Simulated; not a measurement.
# Ga3Pt2: hydrostatic pressure series

These are results of DFT r2SCAN, scalar-relativistic, plane waves, PAW, not measurements. Settings: 500 eV cutoff, 12×12×8 k-mesh, Gaussian smearing of 0.10 eV, no spin polarisation.

Reference structure (relaxed):

```
Ga Pt
1.0
     4.23805    0.00000    0.00000
    -2.11902    3.67026    0.00000
     0.00000    0.00000    5.26009
Ga Pt
3 2
Direct
  0.00000 0.00000 0.00000
  0.33333 0.66667 0.64349
  0.66667 0.33333 0.35651
  0.33333 0.66667 0.16692
  0.66667 0.33333 0.83308
```

Cell and atoms are relaxed at each pressure within the symmetry of the start, at zero temperature, so transitions that lower the symmetry aren't seen. The k-mesh given is that at zero pressure and may differ at others. a, b and c are the lengths of the cell vectors above.

Spin–orbit coupling is left out, which can shift energies with elements as heavy as these.

| P (GPa) | V (Å³/atom) | V/V0 | a (Å) | b (Å) | c (Å) |
| --- | --- | --- | --- | --- | --- |
| -3 | 16.71 | 1.021 | 4.273 | 4.273 | 5.285 |
| 0 | 16.36 | 1.000 | 4.238 | 4.238 | 5.260 |
| 3 | 16.06 | 0.981 | 4.209 | 4.209 | 5.233 |
| 8 | 15.62 | 0.955 | 4.168 | 4.168 | 5.192 |
| 15 | 15.11 | 0.923 | 4.119 | 4.119 | 5.141 |
| 30 | 14.27 | 0.872 | 4.036 | 4.036 | 5.057 |

Question: What bulk modulus and pressure derivative fit these points?

Answer: A third-order Birch–Murnaghan fit gives B0 = 151 GPa and B0' = 5.4.

Question: Which cell vector or vectors give way most up to 30 GPa?

Answer: a and b: the changes are a -4.8 %, b -4.8 %, c -3.9 %.

Run times: 6 of the runs behind this (inputs of 5 atoms) needed 4.3 to 8.1 min of wall time each (median 5 min), on one thread of Arm Neoverse V1. Of these: r2SCAN cell relaxation, 8.1 min. Launch command: `dft run input.yaml --threads 1 --pin off --max-ram 2560MiB --backend cpu --events-out ev --progress --plain --runs-dir out`. The hosts were shared, and the program was a development build.
